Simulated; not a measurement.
## YGaI: what symmetry allows forces and stress to be

```
CELL_PARAMETERS angstrom
4.27038 0.00000 0.00000
-2.13519 3.69826 0.00000
0.00000 0.00000 13.10912
ATOMIC_POSITIONS crystal
Y 0.00000 0.00000 0.83727
Y 0.00000 0.00000 0.16273
Ga 0.33333 0.66667 0.96104
Ga 0.66667 0.33333 0.03896
I 0.66667 0.33333 0.67671
I 0.33333 0.66667 0.32329
```

Method: DFT PBE, scalar-relativistic, plane waves, PAW.

Plane waves to 420 eV, a k mesh through Γ of 12×12×4 on the computed 6-atom cell and Gaussian smearing (0.10 eV); no spin polarisation.

This distorted cell has space group P-3m1, with 12 operations.

Without a calculation: in which directions can each atom feel a force?

A force must be left unchanged by every operation that keeps its atom in place, so it lies in the space that those operations leave fixed. Atoms that the group maps onto each other feel forces of one size.
```csv
atom,site symmetry,operations at the site,equivalent to atom,allowed force (Cartesian)
Y1,3m.,6,1,"along (0.00, 0.00, 1.00)"
Y2,3m.,6,1,"along (0.00, 0.00, 1.00)"
Ga3,3m.,6,3,"along (0.00, 0.00, 1.00)"
Ga4,3m.,6,3,"along (0.00, 0.00, 1.00)"
I5,3m.,6,5,"along (0.00, 0.00, 1.00)"
I6,3m.,6,5,"along (0.00, 0.00, 1.00)"
```

That leaves 3 independent force components of 18. A relaxation in this cell that keeps the symmetry moves the atoms in these directions alone.

And the stress tensor?

It must be invariant under the point group, which leaves 2 independent components: yz, xz, xy vanish; xx = yy.

Do the computed values obey this?

Yes. Forces (eV/Å):
```
Y1   0.000  0.000  0.032
Y2   0.000  0.000 -0.032
Ga3  0.000  0.000  0.752
Ga4  0.000  0.000 -0.752
I5   0.000  0.000  0.490
I6   0.000  0.000 -0.490
```

Stress (GPa, compression positive, xx yy zz yz xz xy): -2.11 -2.11 -3.95 0.00 0.00 0.00. The program imposes the same operations on density, forces and stress, so this confirms the analysis and is no independent test of the calculation.

 The cell holds layers, and where no dispersion correction was added their binding is poorly described.

Time and hardware: the PBE single point behind this (6 atoms in its input) needed 41 s of wall time on one thread (processor not recorded). The program was a development build.
